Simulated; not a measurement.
ZrO2: excitons and shallow donors from band masses and screening

These are results of an electronic-structure code, DFT PBE, scalar-relativistic, plane waves, PAW, not measurements.

Cutoff 420 eV; k points 6×4×4 on the computed 24-atom cell (Γ-centred); Gaussian smearing, width 0.02 eV; no spin polarisation.

Relaxed cell: Pbca, a = 5.131 Å, b = 10.147 Å, c = 5.297 Å, α = 90.00°, β = 90.00°, γ = 90.00°, 24 atoms in the primitive cell. This form isn't the usual stable structure of the compound.

The calculation gives a Kohn–Sham gap of 3.70 eV, an electron mass of 1.4 mₑ and a hole mass of 2.14 mₑ (harmonic means over x, y, z and over the bands degenerate at each edge), and ε∞ = 5.65 (independent particles, mean of the diagonal). Masses and screening differ among the axes, which the isotropic model averages.

Problem. Estimate the binding energy and radius of a Wannier–Mott exciton and of a shallow donor, and say whether the hydrogenic model can hold.

Solution. The reduced mass is μ = mₙmₕ/(mₙ + mₕ) = 0.847 mₑ, with mₙ and mₕ the band masses. With E_b = 13.606 eV × μ/ε² and a = 0.529 Å × ε/μ (μ in mₑ) the exciton has E_b = 361 meV and a = 3.5 Å. For a donor μ is the electron mass: 597 meV and 2.1 Å. The radius isn't large against the shortest lattice vector (5.13 Å), so the continuum picture is doubtful and the numbers are only a scale. In a polar crystal the ions screen too, so a state bound more weakly than an optical phonon feels the larger static constant, which lowers the energy and widens the orbit. The other way, the small Kohn–Sham gap and the missing local fields make ε∞ too large and the masses tend to be too light, which underbinds. The edges lie at different points of the zone, so the exciton is indirect.

Cost: 4 runs of about 77 core-minutes in all, on Intel Xeon Processor @ 2.70GHz (shared hosts).